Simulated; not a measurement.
The cell is COD entry 9008744, as deposited and not checked against the literature; nothing was relaxed. The listed cell was then made from it by scaling, straining or moving an atom.

An input for ThS: DFT, PBE, PAW with the program's default frozen-core files, scalar-relativistic.

```yaml
crystal:
  lattice:
    - [0.0, 2.8219323114, 2.8219323114]
    - [2.8219323114, 0.0, 2.8219323114]
    - [2.8219323114, 2.8219323114, 0.0]
  atoms:
    - { symbol: Th, position: [0.0, 0.0, 0.0] }
    - { symbol: S, position: [0.5, 0.5, 0.5] }
kpoints:
  mp_grid: { grid: [8, 8, 8] }
scf:
  occupations: { method: fermi_dirac, width: 0.01 }
hamiltonian:
  xc: pbe
  pseudopotentials: { kind: paw }
output:
  forces: true
  stress: true
  eigenvalues: true
  efg: { contact_densities: true }
```

The results part of the log:

```
SCF 1 converged in 6 iterations: F = -14139.389741 eV  dr2 = 1.12e-9
  greatest PAW one-centre occupation: 0.977 electrons in one spin orbital (limit 2), on the Th atom at site 0 (counted from 0), in its partial waves of l = 0
SCF converged after 6 iterations
Free energy (F): -14139.389741 eV
Harris-Foulkes:  -14139.389741 eV  (|F-HF|=3.77e-10)
Internal energy: -14139.388094 eV  (E = F + TS)
E sigma→0 (E₀):  -14139.388918 eV
Entropy (-TS):   -0.001647 eV (-0.824 meV/atom)
Fermi energy:    15.472730 eV
--- Per-component energies (eV) ---
  E_band       = 30.078173
  E_kinetic    = 339.121423
  E_local      = -374.682522  (includes V_loc(G=0)·N_el)
  E_nonlocal   = 188.673170
  E_hartree    = 99.057429
  E_xc         = -488.276569
  E_vxc        = -268.302392  (∫ρ·V_xc dr)
  E_paw        = -12650.302317  (= ΣΔE_a)
  E_vpaw       = -52.846227  (= ΣTr[D̂ρ^β])
  E_aug_tail   = 0.000001  (compensation charges beyond the density's cutoff)
  E_ewald      = -1252.978707
  E_smearing   = -0.001647  (= −TS)
  E_closure    = 0.000000  (closes the sum)
  Σ components = -14139.389741   (vs F -14139.389741, Δ=0.00e0)
--- Forces (eV/Å), atoms counted from 1 ---
  atom   1  Th     0.00000000     0.00000000    -0.00000000
  atom   2  S      0.00000000     0.00000000     0.00000000
  max |Σ_I F_I| component: 2.43e-30 eV/Å
--- Stress (GPa, compression-positive) ---
        5.086869       0.000000      -0.000000
        0.000000       5.086869      -0.000000
       -0.000000      -0.000000       5.086869
  P = ⅓ Tr σ = 5.0869 GPa (50.869 kbar)
--- PAW observables at the nuclei: V_zz in 10²¹ V/m², potentials from the cell's mean, atoms counted from 1 ---
  atom   1  Th V_zz =    -0.000000   η = 0.0000   by run symmetry: forbidden
            electrostatic potential = -20421.025311 V   contact ρ = 31074529.377512 e/Å³
  atom   2  S  V_zz =    -0.000000   η = 0.0000   by run symmetry: forbidden
            electrostatic potential = -1643.124875 V   contact ρ = 19764.962713 e/Å³
--- Band table (eV; the first three rows and the last of 29) ---
  k-point 0: bands = ["-24.3002", "-2.0312", "-2.0312", "-2.0312", "0.4968", "11.2959", "11.2959", "11.2959", "14.9174", "14.9174", "14.9174", "16.1750", "16.1750"]
  k-point 1: bands = ["-24.2898", "-2.4534", "-2.0448", "-2.0448", "0.9853", "10.7113", "10.9669", "10.9669", "14.7163", "15.1449", "15.1449", "16.5852", "16.5852"]
  k-point 2: bands = ["-24.2645", "-3.1632", "-2.0772", "-2.0772", "1.8693", "9.6209", "10.3462", "10.3462", "14.8050", "15.7267", "15.7267", "17.2048", "17.2048"]
  k-point 28: bands = ["-24.2058", "-2.8372", "-2.8332", "-2.8332", "1.6255", "9.6230", "11.3873", "11.3873", "15.0444", "15.0444", "17.3113", "17.3113", "17.4227"]
```

Timing: the run behind this (2 atoms in its input) took 3.2 s on one thread (processor not recorded). The program was a development build.
